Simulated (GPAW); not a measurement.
## CrAg2O2: stm with vdW-DF-cx

CrAg2O2, a slab with vacuum:

```
CELL_PARAMETERS angstrom
2.98500 0.00000 0.00000
-1.49250 2.58509 0.00000
0.00000 0.00000 21.17000
ATOMIC_POSITIONS crystal
Ag 0.66667 0.33333 0.35427
O 0.66667 0.33333 0.45211
Cr 0.00000 0.00000 0.50000
O 0.33333 0.66667 0.54789
Ag 0.33333 0.66667 0.64573
```

The cell isn't the ideal one: the (0 0 1) slab of CrAgO2, cut from the database cell, not relaxed.

```yaml
Program: GPAW 26.7.0
Task: stm
Functional: vdW-DF-cx
Potentials_or_basis: GPAW PAW data sets (gpaw-data 1.2.1)
Cutoff: 600 eV
Basis: pw
k_mesh: 10 × 10 × 1
Occupations: fermi-dirac, width 0.05 eV
Spin: collinear spin, ferromagnetic start
Starting_moments: "[0.0, 0.0, 3.0, 0.0, 0.0] μB"
Maxiter: 150
Dipole_layer: no
Bias: 0.5
Tip_height: 3
Symmetry: point_group=False
```

```
Largest force                   : 1.686 eV/Å
Band gap on the k mesh          : none (metal or under the smearing width)
Net moment                      : 2.56 μB per cell
Site moments                    : Ag -0.02; O -0.04; Cr +2.58 μB
Dipole across the slab          : 0.00 e·Å
Work function of the upper face : 5.22 eV
Work function of the lower face : 5.22 eV
```

Forces in eV/Å, atoms in the order of the input:
```
Ag   0.000  0.000 -1.516
O    0.000 -0.001  1.686
Cr   0.000  0.000  0.000
O    0.000  0.001 -1.686
Ag   0.000  0.000  1.517
```

Levels at points of the mesh, in eV from the Fermi level:
Spin up:
```
           k point  band 25  band 26  band 27  band 28  band 29  band 30
(0.00, 0.00, 0.00)    -1.76    -1.35    -1.35    -0.71     0.10     2.61
(0.00, 0.50, 0.00)    -0.96    -0.66    -0.37     2.06     2.33     2.40
(0.50, 0.00, 0.00)    -0.96    -0.66    -0.37     2.06     2.33     2.40
(0.50, 0.50, 0.00)    -0.96    -0.66    -0.37     2.06     2.33     2.40
```
Spin down:
```csv
k point,band 22,band 23,band 24,band 25,band 26,band 27
"(0.00, 0.00, 0.00)",-2.84,-2.01,-2.01,-1.49,-0.86,1.51
"(0.00, 0.50, 0.00)",-2.47,-1.86,-1.56,1.12,2.30,2.34
"(0.50, 0.00, 0.00)",-2.47,-1.86,-1.56,1.12,2.30,2.34
"(0.50, 0.50, 0.00)",-2.47,-1.86,-1.56,1.12,2.30,2.34
```

It took 18 min on 1 thread of Arm Neoverse V1, on a shared host, peak memory 0.83 GiB.

Caveat: these data sets are soft for forces on short bonds; there is no dipole correction; the PAW data sets were made with another functional, which shifts forces and pressure a little; semilocal functionals often make such compounds metallic where correlation or magnetic order opens a gap, which also shifts bond lengths; only a ferromagnetic start was run, and an antiferromagnetic order may lie lower in energy.
